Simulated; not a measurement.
## Relaxation: La2SO2

Launch command:

```bash
dft run input.yaml --threads 2 --pin off --max-ram 3584MiB --backend cpu --events-out ev --progress --plain --runs-dir out
```

Input:

```yaml
crystal:
  lattice:
    - [4.11494, 0.0, 0.0]
    - [-2.05747, 3.563646, 0.0]
    - [0.0, 0.0, 7.052005]
  atoms:
    - { symbol: O, position: [0.6667, 0.3333, 0.6287] }
    - { symbol: O, position: [0.3333, 0.6667, 0.3713] }
    - { symbol: La, position: [0.66667, 0.33333, 0.27929] }
    - { symbol: La, position: [0.33333, 0.66667, 0.72071] }
    - { symbol: S, position: [0.0, 0.0, 0.0] }
  symmetry: { tolerance: 0.0003 }
kpoints:
  mp_grid: { grid: [7, 7, 4], shift: [0, 0, 0] }
magnetization:
  spin_polarized: false
scf:
  occupations: { method: fermi_dirac }
  lower_state_search: "off"
hamiltonian:
  pseudopotentials: { kind: paw }
  xc: pbe
basis:
  ecutwfc: 420
  fft_grid_basis: typed
relax:
  max_steps: 40
  cell: { p_target: 0.0 }
output:
  forces: true
  stress: true
  eigenvalues: true
  bader: true
  populations: true
  elf: true
  write_potential: true
  volumetric_format: npy
  dos:
    e_range: [-12, 8]
    de: 0.05
    projected: { site_lists: { La: [La], O: [O], S: [S] } }
checkpoint:
  read: saved_state
```

Origin of the cell: a database entry, scaled a little.

The smearing width isn't typed, so it takes its default of 0.1 eV.

The saved state is a converged single point of the same cell.

Steps («new basis» is an SCF on plane waves selected anew at the same cell):

```tsv
step	ΔF (meV/atom)	max force component (eV/Å)	P (GPa)	volume (Å³)	SCF iterations	step was
1	0.0	0.320	-3.62	103.41	5	accepted
2	9.1	0.894	5.88	95.48	7	rejected
3	-8.7	0.324	0.12	99.49	10	accepted
4	-9.3	0.179	0.25	99.70	6	accepted
5	-9.8	0.005	0.02	99.83	5	accepted
6	-9.0	0.005	-0.06	99.83	6	new basis
7	-9.0	0.003	0.00	99.77	4	accepted
8	-9.0	0.003	0.00	99.77	6	new basis
```

Step 1, with forces in eV/Å:

```xyz
5
Lattice="4.115 0.000 0.000 -2.057 3.564 0.000 0.000 0.000 7.052" Properties=species:S:1:pos:R:3:forces:R:3 pbc="T T T" step=1
O     2.057    1.188    4.434    0.000    0.000   -0.028
O     0.000    2.376    2.618    0.000    0.000    0.028
La    2.057    1.188    1.970    0.000    0.000    0.320
La    0.000    2.376    5.082    0.000    0.000   -0.320
S     0.000    0.000    0.000    0.000    0.000    0.000
```

Step 3, with forces in eV/Å:

```xyz
5
Lattice="4.060 0.000 0.000 -2.030 3.516 0.000 0.000 0.000 6.968" Properties=species:S:1:pos:R:3:forces:R:3 pbc="T T T" step=3
O     2.030    1.172    4.369    0.000    0.000    0.124
O     0.000    2.344    2.599    0.000    0.000   -0.124
La    2.030    1.172    1.938    0.000    0.000    0.324
La    0.000    2.344    5.030    0.000    0.000   -0.324
S     0.000    0.000    0.000    0.000    0.000    0.000
```

Step 4, with forces in eV/Å:

```xyz
5
Lattice="4.069 0.000 0.000 -2.035 3.524 0.000 0.000 0.000 6.953" Properties=species:S:1:pos:R:3:forces:R:3 pbc="T T T" step=4
O     2.035    1.175    4.380    0.000    0.000   -0.111
O     0.000    2.349    2.574    0.000    0.000    0.111
La    2.035    1.175    1.955    0.000    0.000   -0.179
La    0.000    2.349    4.998    0.000    0.000    0.179
S     0.000    0.000    0.000    0.000    0.000    0.000
```

Step 8, with forces in eV/Å:

```xyz
5
Lattice="4.066 0.000 0.000 -2.033 3.521 0.000 0.000 0.000 6.968" Properties=species:S:1:pos:R:3:forces:R:3 pbc="T T T" step=8
O     2.033    1.174    4.377    0.000    0.000   -0.003
O     0.000    2.348    2.590    0.000    0.000    0.003
La    2.033    1.174    1.953    0.000    0.000    0.003
La    0.000    2.348    5.015    0.000    0.000   -0.003
S     0.000    0.000    0.000    0.000    0.000    0.000
```

```
Free energy lowered by  : 9.0 meV/atom
Volume change           : -3.52 %
Final pressure          : 0.00 GPa
Relaxation steps listed : 8
```

Caveats: no spin-orbit coupling, though heavy elements are present; the relaxation held the start's symmetry, so the end may be a saddle point.

The run took 69 s on 2 threads of Arm Neoverse N1 (shared host), peak memory 0.48 GiB, from a saved density.
